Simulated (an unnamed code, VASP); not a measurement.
Li in VASP and in the unnamed code

```
Li
1.0
     0.00000    2.20200    2.20200
     2.20200    0.00000    2.20200
     2.20200    2.20200    0.00000
Li
1
Cartesian
  0.0000 0.0000 0.0000
```

This isn't the form of Li at room conditions, which is bcc.

Alike in both runs: task relaxation of cell and atoms; functional PBE; dispersion D3(BJ); k mesh 16 × 16 × 16; occupations gaussian, width 0.1 eV; no spin polarisation.

|  | VASP | unnamed code |
| --- | --- | --- |
| version | VASP 6.6.1 | unnamed code |
| potentials or method | VASP PAW PBE potentials, release 64 (Li_sv) | scalar-relativistic, plane waves, PAW |
| plane-wave cutoff (eV) | 600 | 420 |
| valence electrons in the cell | 3 | 3 |

```tsv
	VASP	unnamed code	unnamed code less VASP
gap on the k mesh at the Fermi level, each at its own relaxed structure (eV)	none	none	-
relaxed volume (Å³/atom)	17.99	18.22	+0.226
relaxed cell length with the largest relative difference (Å)	2.941	2.954	+0.0123
energy change over the relaxation (meV/atom)	-24	-21	+3.3
```

A gap of «none» marks a metal or a gap that the smearing closes.

Caveats: the cutoff is under 1.25 times the usual one of these potentials, so pressure, stress and relaxed cells hold a basis-set (Pulay) error (VASP); the volume moved by over 15 %; the volume moved by -16 % from the deposited cell, more than functionals usually miss; pairwise dispersion overbinds metals, which lowers pressure and volume.

Time and hardware:

|  | VASP | unnamed code |
| --- | --- | --- |
| wall time | not given | 7.2 s |
| run on | 1 core | 1 thread |
| processor | Intel Xeon 6975P-C (Granite Rapids) | Arm Neoverse V1 |
| launch command | `mpirun -np 1 vasp_std > vasp.out` | `dft run input.yaml --threads 1 --pin off --max-ram 2560MiB --backend cpu --events-out ev --progress --plain --runs-dir out` |

Each run was timed once on a host shared with other jobs, which can slow it. The unnamed code's time covers its whole relaxation, of 5 steps. The unnamed code was a development build.
